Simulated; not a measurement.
Nb2O5:

```
Nb O
1.0
     6.50374   -1.92941    0.00000
     6.50374    1.92941    0.00000
    -0.05884    0.00000    4.01819
Nb O
2 5
Direct
  0.14652 0.14652 0.06806
  0.85348 0.85348 0.93194
  0.31490 0.31490 0.99457
  0.68510 0.68510 0.00543
  0.00000 0.00000 0.00000
  0.14904 0.14904 0.51563
  0.85096 0.85096 0.48437
```

The cell comes from a database or a generator and needn't be the stable form of this composition.

A run of the program on this cell left the log below. Logs are shortened: lines on timing, memory, paths and dates and some standing lists are left out, and cuts for length are marked.

```text
Warning: RAYON_NUM_THREADS=4 ignored (pool sized by the plan → 4); use --threads N
Engine: dft, aarch64-unknown-linux-gnu
Pseudopotentials: kind: paw
Pseudopotential: Nb, paw, valence charge 13, recommended cutoff 420 eV (normal), Nb.paw
Pseudopotential: O, paw, valence charge 6, recommended cutoff 420 eV (normal), O.paw
Functional definition: RPBE
  parameter kappa = 0.804
  parameter beta = 0.06672455060314922
  exchange = rpbe_x(kappa = kappa, mu = beta*pi^2/3)
  correlation = pbe_c(beta = beta)
Crystal: 7 atoms, lattice volume = 100.844 Å³
Basis set: ecut = 420 eV, 1981 PW (Γ), exchange–correlation on 96×96×54 points (8 copies of the dense FFT grid, shifted against one another)
Bands: 35, of which v1, the nominal top of the filled ones, is band 28 counted from 1 (27 counted from 0)
Symmetry: 4 space group operations
Space group: C2/m (ITA 12), of the structure as read, at distance tolerance 4.7e-5 Å
k-points: 100 of 343
Non-local potential: Nb, projectors of the file, l = 0: 3, l = 1: 2, l = 2: 2, l = 3: 1
Non-local potential: O, projectors of the file, l = 0: 2, l = 1: 2, l = 2: 1
PAW form: soft (Blöchl's): semilocal exchange-correlation on the pseudo side does not see the compensation charge
[... 142 lines left out ...]
  E_hartree    = 1730.605640
  E_xc         = -720.717395
  E_vxc        = -894.379173  (∫ρ·V_xc dr)
  E_paw        = -6953.515353  (= ΣΔE_a)
  E_vpaw       = -384.689619  (= ΣTr[D̂ρ^β])
  E_aug_tail   = 0.012082  (compensation charges beyond the density's cutoff)
  E_ewald      = -3335.146056
  E_core_change = -0.276363  (= ΣΔE_core)
  E_smearing   = -0.000000  (= −TS)
  E_closure    = -0.000000  (closes the sum)
  Σ components = -11970.768055   (vs F -11970.768055, Δ=0.00e0)
--- Forces (eV/Å), atoms counted from 1 ---
  atom   1  Nb    -0.00319667     0.00000000     0.00082757
  atom   2  Nb     0.00319667    -0.00000000    -0.00082757
  atom   3  O     -0.00157221    -0.00000000     0.00017750
  atom   4  O      0.00157221     0.00000000    -0.00017750
  atom   5  O      0.00000000     0.00000000     0.00000000
  atom   6  O      0.00191589    -0.00000000    -0.00016171
  atom   7  O     -0.00191589     0.00000000     0.00016171
  max |Σ_I F_I| component: 2.17e-19 eV/Å
--- Stress (GPa, compression-positive) ---
       -0.017683       0.000000      -0.004390
        0.000000       0.006408       0.000000
       -0.004390       0.000000       0.019519
  P = ⅓ Tr σ = 0.0027 GPa (0.027 kbar)
--- Band table (eV; the first three rows and the last of 100) ---
  k-point 0: bands = ["-49.0043", "-48.9858", "-25.3261", "-25.2467", "-25.2396", "-25.0972", "-25.0430", "-25.0386", "-11.8650", "-11.3004", "-10.7071", "-10.5241", "-10.4742", "1.4582", "1.4821", "1.5139", "3.1062", "3.1181", "3.5512", "3.7911", "3.8187", "4.0594", "4.2414", "4.3496", "4.4855", "4.6179", "4.8659", "4.8889", "8.4402", "8.9648", "9.1991", "10.3048", "10.5076", "10.9807", "11.3409"]
  k-point 1: bands = ["-49.0041", "-48.9856", "-25.3257", "-25.2631", "-25.2544", "-25.0966", "-25.0427", "-25.0381", "-11.8495", "-11.2956", "-10.7011", "-10.4056", "-10.3371", "1.4225", "1.4674", "1.5040", "2.6620", "3.0930", "3.1071", "3.6072", "3.7512", "3.9621", "4.0939", "4.3085", "4.4988", "4.5092", "4.6586", "4.9830", "8.6437", "9.2227", "9.4777", "10.4284", "10.5946", "10.9958", "11.6658"]
  k-point 2: bands = ["-49.0035", "-48.9851", "-25.3259", "-25.2993", "-25.2867", "-25.0953", "-25.0420", "-25.0370", "-11.8204", "-11.2867", "-10.6942", "-10.1062", "-10.0103", "1.2524", "1.4323", "1.4792", "2.0817", "2.1685", "2.5860", "3.0414", "3.4391", "3.8319", "3.9816", "4.0855", "4.3681", "4.6134", "4.6309", "5.2881", "9.0157", "9.7797", "10.0705", "10.7868", "10.8512", "11.0577", "12.2079"]
  k-point 99: bands = ["-48.9998", "-48.9867", "-25.3311", "-25.3258", "-25.2113", "-25.1710", "-25.1068", "-25.0500", "-11.5343", "-11.2056", "-10.7532", "-9.8143", "-9.7395", "0.6673", "0.9050", "1.2573", "1.3453", "2.1509", "2.4977", "2.6140", "3.3687", "3.4281", "3.8894", "3.9662", "4.1583", "4.8834", "5.0654", "5.5892", "8.9103", "10.0642", "10.3202", "10.6505", "10.7374", "11.2961", "11.5304"]
--- Relaxed structure (8 steps of the walk, 8 accepted, 2 SCFs on fresh bases) ---
  F+E_penalty+E_count = -11970.76805496 eV   max|allowed force component| = 3.197e-3 eV/Å   (the final SCF, on the basis selected at the relaxed cell)
  cell:  # Å, volume = 103.5751 Å³
    - [6.513612659199465, -1.9307270717224718, 0.01375906721198455]
    - [6.513612659199465, 1.9307270717224718, 0.01375906721198455]
    - [-0.0504304964139586, 0.0, 4.117859437191939]
  atoms:
    - { symbol: Nb, position: [0.145920671899964, 0.145920671899964, 0.07344310283675155] }
    - { symbol: Nb, position: [0.8540793281000358, 0.8540793281000358, 0.9265568971632485] }
    - { symbol: O, position: [0.31555384954788396, 0.31555384954788396, 0.9961730992579239] }
    - { symbol: O, position: [0.6844461504521163, 0.6844461504521163, 0.0038269007420765134] }
    - { symbol: O, position: [3.4504336607621243e-22, 3.4504336607621243e-22, -1.8694930102709528e-19] }
    - { symbol: O, position: [0.14664173089970098, 0.14664173089970098, 0.5023094218509019] }
    - { symbol: O, position: [0.8533582691002991, 0.8533582691002991, 0.4976905781490982] }
```

Write the input and the command behind it.

Relaxation of cell and atoms with RPBE, no spin polarisation. The files as run (others can give the same):

input.yaml
```yaml
crystal:
  lattice:
    - [6.50374274, -1.9294121456, 0.0]
    - [6.50374274, 1.9294121456, 0.0]
    - [-0.0588419204, 0.0, 4.0181868313]
  atoms:
    - { symbol: Nb, position: [0.14652102, 0.14652102, 0.06806072] }
    - { symbol: Nb, position: [0.85347898, 0.85347898, 0.93193928] }
    - { symbol: O, position: [0.31489838, 0.31489838, 0.99456797] }
    - { symbol: O, position: [0.68510162, 0.68510162, 0.00543203] }
    - { symbol: O, position: [0.0, 0.0, 0.0] }
    - { symbol: O, position: [0.149038, 0.149038, 0.51562655] }
    - { symbol: O, position: [0.850962, 0.850962, 0.48437345] }
hamiltonian:
  xc: rpbe
  pseudopotentials: { kind: paw }
kpoints:
  mp_grid: { grid: [7, 7, 7] }
scf:
  occupations: { method: fermi_dirac, width: 0.05 }
output:
  forces: true
  stress: true
  eigenvalues: true
  write_density: true
  write_potential: true
  elf: true
  volumetric_format: npy
relax:
  f_tol: 0.01
  max_steps: 40
  cell: { stress_tol: 0.05 }
```

Potentials or basis: built-in PAW.
Command:
```console
$ dft run input.yaml --threads 4 --pin off --max-ram 11264MiB --backend cpu --events-out ev --progress --plain --runs-dir out
```

Caveat: odd divisions of the mesh miss points on the zone boundary, where band edges often lie, so the gap on the mesh can be too wide; the plane-wave basis is chosen anew once the cell has moved, so the energies of steps on either side of that aren't comparable; the pressure holds a Pulay correction of +0.5 GPa for the finite cutoff; the PAW data sets come from PBE, with cores solved anew for the run's functional, which leaves a small shift of forces and pressure.

The RPBE cell relaxation behind this (7 atoms in its input) took 77 s of wall time on 4 threads of Arm Neoverse V1, with a peak memory of 0.63 GiB. The host was shared, and the program was a development build.
